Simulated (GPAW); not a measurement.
**YCu in GPAW: convergence with smearing width (eV)**

Crystal: YCu.

```
Y Cu
1.0
     3.45812    0.00000    0.00000
     0.00000    3.45812    0.00000
     0.00000    0.00000    3.45812
Y Cu
1 1
Direct
  0.00000 0.00000 0.00000
  0.50000 0.50000 0.50000
```

The cell comes from a database or a generator and needn't be the stable form of this composition.

* Program: GPAW 26.7.0
* Task: convergence study
* Functional: RPBE
* Potentials or basis: the program's PAW data sets (release 1.2.1) made for this functional
* Cutoff: 600 eV
* Basis: pw
* k mesh: 8 × 8 × 8
* Occupations: gaussian, width 0.5 eV
* Spin: no spin polarisation

These are the settings of the first run; the series varies smearing width (eV), with any setting tied to it.

Hardware: 1 thread of Arm Neoverse V2 (shared host).

| smearing width (eV) | energy less the tightest run, at zero smearing (meV/atom) | pressure (GPa) | SCF cycles | CPU time (s) | peak memory (GiB) |
| --- | --- | --- | --- | --- | --- |
| 0.5 | 1.05 | 4.22 | 14 | 18 | 0.16 |
| 0.3 | -3.01 | 4.05 | 14 | 18 | 0.16 |
| 0.2 | -1.86 | 3.99 | 14 | 19 | 0.16 |
| 0.15 | -1.07 | 3.96 | 13 | 18 | 0.16 |
| 0.1 | -0.62 | 3.93 | 13 | 18 | 0.16 |
| 0.05 | -0.27 | 3.94 | 14 | 18 | 0.16 |
| 0.025 | -0.10 | 3.98 | 13 | 17 | 0.16 |
| 0.01 | 0.00 | 4.02 | 13 | 17 | 0.16 |

Against the tightest run, the energy stays within 1 meV/atom from 0.1 on; the pressure stays within 0.1 GPa from 0.3 on. Narrower smearing needs a denser k mesh, so at a fixed mesh the narrowest width isn't the most accurate. The tightest run that finished is the yardstick and may itself not be fully converged.

Caveat, for the tightest run too: with these Cu and Au data sets, volumes or pressures lay over 1.5 % or 2 GPa off other programs in two to four cells of ten.
